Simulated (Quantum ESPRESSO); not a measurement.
HfS2: equation of state with PBEsol

The system is HfS2.

```xyz
3
Lattice="3.6397 0.0000 0.0000 -1.8198 3.1520 0.0000 0.0000 0.0000 6.0556" Properties=species:S:1:pos:R:3 pbc="T T T"
Hf    0.0000    0.0000    0.0000
S     0.0000    2.1014    1.4294
S     1.8198    1.0507    4.6262
```

The cell is a database's computed one.

- Program: Quantum ESPRESSO 7.5
- Task: equation of state
- Functional: PBEsol
- Potentials or basis: PseudoDojo 0.4.1 SR PBEsol standard
- Cutoff: 789 eV
- Density cutoff: 3157 eV
- k mesh: 8 × 8 × 5
- Occupations: fermi-dirac, width 0.05 eV
- Spin: no spin polarisation

```
Equilibrium volume                        : 22.76 Å³/atom
Bulk modulus at fixed shape and positions : 98 GPa
Pressure derivative of the bulk modulus   : 4.1
```

Energy against volume, from the lowest point:
```csv
volume (Å³/atom),energy (meV/atom)
21.768,14.19
22.231,3.85
22.694,0.00
23.157,1.99
23.620,9.26
24.084,21.28
24.547,37.60
```

All runs of the series together: 5.9 min on 1 thread of Arm Neoverse V1, on a shared host.

Caveat: the cell was scaled at fixed shape and fractional positions, which overstates the stiffness of a crystal with free parameters, most of all of layers and chains; this functional lacks dispersion, which binds the layers, so the pressure and a relaxed spacing across them are unreliable. The run has no spin-orbit coupling, so splittings on Hf are missing.
